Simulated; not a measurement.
# BaAu₂, one cell by several methods

```
CELL_PARAMETERS angstrom
4.78793 0.00000 0.00000
-2.39397 4.14647 0.00000
0.00000 0.00000 4.10522
ATOMIC_POSITIONS crystal
Ba 0.00000 0.00000 0.00000
Au 0.33333 0.66667 0.50000
Au 0.66667 0.33333 0.50000
```

Atoms are numbered in the order listed.

The cell is COD entry 1510358, as deposited and not checked against the literature; nothing was relaxed. The listed cell was then made from it by scaling, straining or moving an atom.

No spin–orbit coupling, which matters for the heavy atoms here.

All numbers are computed: DFT, PBEsol, PAW with the program's default frozen-core files, scalar-relativistic; DFT, PBEsol, all-electron PAW with datasets made for the crystal, scalar-relativistic; DFT, PBEsol, all-electron LAPW, scalar-relativistic.

For PAW: a Γ-centred 9×9×9 k mesh, Fermi–Dirac smearing of 0.03 eV, cutoff 420 eV, no spin polarisation; the PAW files were made with PBE, and the program remakes their frozen cores for this functional. The crystal-made all-electron datasets (AE datasets) take a cutoff of 260 eV at this cell. LAPW targets a basis error of 1 meV/atom. The runs share mesh, smearing and spin set-up. Plane-wave (PAW) pressures include the program's estimate of the Pulay term.

Stress and pressure are positive in compression.

The change that made this cell: volume scaled by 0.99.

Spin–orbit coupling is left out, which moves gradients at and beside heavy atoms by some per cent and at worst by a factor of two.

In a metal, gradients converge slowly with the k mesh: the values move by tens of per cent from one mesh to another, at times in sign, so only the comparison on one mesh counts.

```json
{"quantity": "pressure (GPa)", "PAW": "-0.09", "AE datasets": "-0.09", "LAPW": "-0.09"}
{"quantity": "stress xx (GPa)", "PAW": "-0.24", "AE datasets": "-0.24", "LAPW": "-0.25"}
{"quantity": "stress zz (GPa)", "PAW": "0.22", "AE datasets": "0.21", "LAPW": "0.22"}
{"quantity": "largest principal field gradient Vzz at Ba1 (10²¹ V/m²)", "PAW": "0.77", "AE datasets": "0.76", "LAPW": "–"}
{"quantity": "largest principal field gradient Vzz at Au2 (10²¹ V/m²)", "PAW": "23.57", "AE datasets": "24.09", "LAPW": "–"}
```

PAW's pressure differs from the LAPW value by about 0.01 GPa or less.

Time and hardware: 3 timed runs behind this (inputs of 3 atoms) took 7 to 64 s of wall time each, on one thread of Intel Xeon Platinum 8488C (Sapphire Rapids). Launch command: `dft run input.yaml --threads 1 --pin off --max-ram 4096MiB --backend cpu --events-out ev --progress --plain --runs-dir out`. The hosts were shared, and the program was a development build.
